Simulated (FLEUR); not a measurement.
Crystal: MnBr2.

```
Br Mn
1.0
     3.82000    0.00000    0.00000
    -1.91000    3.30822    0.00000
     0.00000    0.00000    6.19000
Br Mn
2 1
Cartesian
  1.9100 1.1027 4.6425
  0.0000 2.2055 1.5475
  0.0000 0.0000 0.0000
```

Base run:

| Quantity | Value |
| --- | --- |
| Program | FLEUR MaX-R8.1 (later development tree) |
| Functional | r2SCAN |
| Potentials or basis | all-electron |
| Basis | FLAPW |
| Kmax | 4.15 1/bohr |
| k mesh | 8 × 8 × 5 |
| Occupations | fermi-dirac, width 0.05 eV |
| Spin | collinear spin, ferromagnetic start |
| Starting moments | [0.0, 0.0, 4.001] μB |

Its results: band gap on the k mesh 2.48 eV, indirect (least direct gap 2.57 eV); net moment 5.00 μB per cell; site moments Br +0.10; Mn +4.55 μB.

The run is repeated on the same cell with these changes: functional from r2SCAN to LDA. What comes out?

Band gap on the k mesh 1.12 eV, indirect (least direct gap 1.18 eV); net moment 5.00 μB per cell; site moments Br +0.12; Mn +4.42 μB.

r2SCAN gives the wider gap, since meta-GGAs in the generalised Kohn-Sham scheme recover part of the derivative discontinuity.

Caveats: the meta-GGA is that of a development version, with a GGA for the radial functions and cores and without core tails (some runs).

Not every run made on this cell is shown here.

Wall times with 3 atoms in the input: LDA band structure, 1.7 min; r2SCAN band structure, 2.3 min. They ran on 4 MPI ranks of Arm Neoverse V2. Launch command: `inpgen -f crystal.txt -profile fastHighL; mpirun -n 4 fleur_MPI -pe_per_kpt 1; mpirun -n 4 fleur_MPI -pe_per_kpt 1 (bands)`. The times give a sense of scale, and aren't a controlled comparison. The hosts were shared, so the times are rough.
